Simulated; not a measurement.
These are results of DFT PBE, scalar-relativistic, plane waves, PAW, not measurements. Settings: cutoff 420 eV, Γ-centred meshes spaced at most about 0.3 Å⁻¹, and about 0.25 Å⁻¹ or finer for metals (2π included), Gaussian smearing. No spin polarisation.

These are static total energies at zero pressure.

**Question.** Order these relaxed structures of SiS2 by energy, lowest first, with the energy over the lowest of them.
A.

```cif
data_structure
_symmetry_space_group_name_H-M 'Imma'
_symmetry_Int_Tables_number 74
_cell_length_a 4.3852
_cell_length_b 4.8432
_cell_length_c 12.1945
_cell_angle_alpha 90.000
_cell_angle_beta 90.000
_cell_angle_gamma 90.000
_cell_volume 258.99
loop_
_atom_site_label
_atom_site_type_symbol
_atom_site_symmetry_multiplicity
_atom_site_Wyckoff_symbol
_atom_site_fract_x
_atom_site_fract_y
_atom_site_fract_z
_atom_site_occupancy
Si1 Si 4 e 0.50000 0.25000 0.70244 1
S1 S 4 e 0.00000 0.75000 0.77437 1
S2 S 4 e 0.50000 0.25000 0.52388 1
```

B.

```cif
data_structure
_symmetry_space_group_name_H-M 'P1'
_symmetry_Int_Tables_number 1
_cell_length_a 7.4962
_cell_length_b 8.3118
_cell_length_c 8.3159
_cell_angle_alpha 91.371
_cell_angle_beta 90.024
_cell_angle_gamma 93.814
_cell_volume 516.84
loop_
_atom_site_label
_atom_site_type_symbol
_atom_site_symmetry_multiplicity
_atom_site_Wyckoff_symbol
_atom_site_fract_x
_atom_site_fract_y
_atom_site_fract_z
_atom_site_occupancy
Si1 Si 1 a 0.37686 0.01527 0.25358 1
Si2 Si 1 a 0.61068 0.74471 0.01337 1
Si3 Si 1 a 0.63166 0.26500 0.99445 1
Si4 Si 1 a 0.38678 0.97815 0.73265 1
Si5 Si 1 a 0.00372 0.02014 0.00047 1
S1 S 1 a 0.35882 0.78934 0.12533 1
S2 S 1 a 0.62157 0.15810 0.22991 1
S3 S 1 a 0.38949 0.89939 0.48177 1
S4 S 1 a 0.15673 0.15235 0.18753 1
S5 S 1 a 0.58347 0.49809 0.09611 1
S6 S 1 a 0.60123 0.81587 0.76915 1
S7 S 1 a 0.85825 0.82818 0.12718 1
S8 S 1 a 0.42509 0.22645 0.81319 1
S9 S 1 a 0.87792 0.21173 0.88037 1
S10 S 1 a 0.11772 0.89725 0.79494 1
```

**Answer.** B (0 meV/atom), A (572 meV/atom). Forms: B P1; A Imma. Counting S atoms around Si (those within 1.25 times the shortest such distance or 1.15 times the sum of covalent radii; a plus sign parts nearer from farther groups): B has Si 4; A has Si 1+2. A holds Si–Si chains (shortest 2.48 Å) and S–S chains (shortest 2.27 Å); in B the shortest Si–Si distance is 3.50 Å and the shortest S–S distance is 2.99 Å. Origin: A, invented; B, invented, then shaken at random and relaxed again. The lowest form computed isn't among them: it has space group Ibam (No. 72), 33.0 Å³/atom, is reached from a cell as deposited in COD and lies 157 meV/atom below the best shown.

Cells relaxed within their symmetry can be saddle points. Some types were kept out of the candidates beforehand, so the set may lack a known form.
